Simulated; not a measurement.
How much do the gradients of CdSe with oxygen replacing Se depend on the method?

Cell: a supercell of CdSe (wurtzite type, P6_3mc) built from a COD entry, with the ions relaxed around the defect (PBE).

Space group P3m1 (No. 156); a = 8.6000, c = 14.0400 Å, γ = 120.00°.

| site | Wyckoff | site symmetry | x | y | z |
| --- | --- | --- | --- | --- | --- |
| Cd1 | 1a | 3m. | 0.0000 | 0.0000 | 0.0300 |
| Cd2 | 1a | 3m. | 0.0000 | 0.0000 | 0.5068 |
| Cd3 | 3d | .m. | 0.9969 | 0.4985 | 0.0043 |
| Cd4 | 3d | .m. | 0.0046 | 0.5023 | 0.4971 |
| Cd9 | 3d | .m. | 0.1467 | 0.8533 | 0.2418 |
| Cd10 | 3d | .m. | 0.1664 | 0.8336 | 0.7584 |
| Cd15 | 1c | 3m. | 0.6667 | 0.3333 | 0.2500 |
| Cd16 | 1c | 3m. | 0.6667 | 0.3333 | 0.7456 |
| O | 1a | 3m. | 0.0000 | 0.0000 | 0.1913 |
| Se18 | 1a | 3m. | 0.0000 | 0.0000 | 0.6939 |
| Se19 | 3d | .m. | 0.0041 | 0.5021 | 0.1924 |
| Se20 | 3d | .m. | 0.0054 | 0.5027 | 0.6880 |
| Se25 | 3d | .m. | 0.1631 | 0.8369 | 0.4321 |
| Se26 | 3d | .m. | 0.1624 | 0.8376 | 0.9483 |
| Se31 | 1c | 3m. | 0.6667 | 0.3333 | 0.4399 |
| Se32 | 1c | 3m. | 0.6667 | 0.3333 | 0.9352 |

One atom of each set is listed.

First run. The numbers come from a DFT calculation (PBE, plane waves and PAW, scalar-relativistic, 420 eV cutoff, Γ-centred 3×3×2 k-points, Fermi–Dirac smearing 0.01 eV).

```csv
site,V_zz (10²¹ V/m²),η
Cd1,-3.36,0.00
Cd2,-1.52,0.00
Cd3,1.20,0.66
Cd9,-3.40,0.55
Cd10,-1.18,0.10
Cd15,1.30,0.00
Cd16,1.48,0.00
O,-0.88,0.00
Se19,7.83,0.43
Se20,2.18,0.00
Se25,4.56,0.25
Se26,5.38,0.56
Se31,-0.97,0.00
Se32,1.08,0.00
```

Second run. The same atoms and settings, except that the functional is r2SCAN and the cutoff is 500 eV.

Question: Given the first result, estimate the second.

Answer: 

```csv
site,V_zz,η,change of V_zz
Cd1,-3.67,0.00,-0.31
Cd2,-1.68,0.00,-0.16
Cd3,1.28,0.65,+0.08
Cd9,-3.76,0.52,-0.36
Cd10,-1.25,0.09,-0.07
Cd15,1.43,0.00,+0.13
Cd16,1.62,0.00,+0.14
O,-0.88,0.00,0.00
Se19,7.69,0.43,-0.14
Se20,2.11,0.03,-0.07
Se25,4.54,0.25,-0.02
Se26,5.29,0.57,-0.09
Se31,-0.87,0.00,+0.10
Se32,0.98,0.00,-0.10
```

The largest change of V_zz is on Cd9, from -3.40 to -3.76. In per cent, |V_zz| changes by +6 to +11 on Cd, 0 on O, -10 to -1 on Se (all sites that start above 0.5). The table leaves out 2 of the 16 sites, with |V_zz| up to 1.93; their tensors move by 0.08 at most along any direction. The statements above cover all sites.

The defect repeats with the cell of 32 atoms, so it feels its images: sites between two images don't show the values beside a lone defect, and zeros or small values of η there can come from the images' arrangement. Cd and Se carry a gradient in the pure host already, so the values there aren't the defect's effect alone. The relaxation keeps the site symmetry 3m of the start, so the impurity can move only along its axis; a start off the site could end lower. Without spin–orbit coupling (the program notes it for Cd) the gradients can shift by some per cent, and by up to a factor of two, as the program warns.
For the first run: With a gap of 0.3 eV on this mesh, small gradients can still move by 0.1 × 10²¹ V/m² or more as the k-mesh gets denser.
For the second run: With a gap of 0.7 eV on this mesh, small gradients can still move by 0.1 × 10²¹ V/m² or more as the k-mesh gets denser.

Cost: of two timed runs behind this (inputs of 32 atoms), the shorter took 3.2 min of wall time and the longer 7 min, on 4 threads of Arm Neoverse V1. Launch command: `dft run input.yaml --threads 4 --pin off --max-ram 8192MiB --backend cpu --events-out ev --progress --plain --runs-dir out`. The machines were shared with other jobs. The program was a development build.
